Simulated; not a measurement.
# Mn3Si: the effect of functional

Mn3Si:

```
Mn Si
1.0
     0.00000    2.86100    2.86100
     2.86100    0.00000    2.86100
     2.86100    2.86100    0.00000
Mn Si
3 1
Direct
  0.75000 0.75000 0.75000
  0.25000 0.25000 0.25000
  0.50000 0.50000 0.50000
  0.00000 0.00000 0.00000
```

Alike in all runs:

| Property | Result |
| --- | --- |
| Program | unnamed code |
| Task | band structure |
| Potentials or basis | all-electron LAPW, scalar-relativistic |
| Cutoff | 282 eV (chosen from the basis error) |
| Basis error allowed | 0.002 eV/atom |
| k mesh | 8 × 8 × 8 |
| Occupations | fermi-dirac, width 0.05 eV |
| Spin | collinear spin, ferromagnetic start |
| Starting moments | [4.0, 4.0, 4.0, 0.0] μB |

Q: One run gave: pressure -23.3 GPa; moment 1.04 μB. Which functional did it use?
A. LDA
B. PBEsol
C. r2SCAN

A: A.

```csv
functional,pressure (GPa),moment (μB)
PBEsol,-15.9,1.01
LDA,-23.3,1.04
r2SCAN,-4.7,1.00
```

Caveats: the starting moments weren't kept.

Wall time of the runs with 4 atoms in the input: LDA band structure, 27 s; PBEsol band structure, 29 s; r2SCAN band structure, 6.1 min. They ran on 4 threads of Arm Neoverse V1. This isn't a like-for-like benchmark. The hosts were shared with other jobs. The program was a development build.
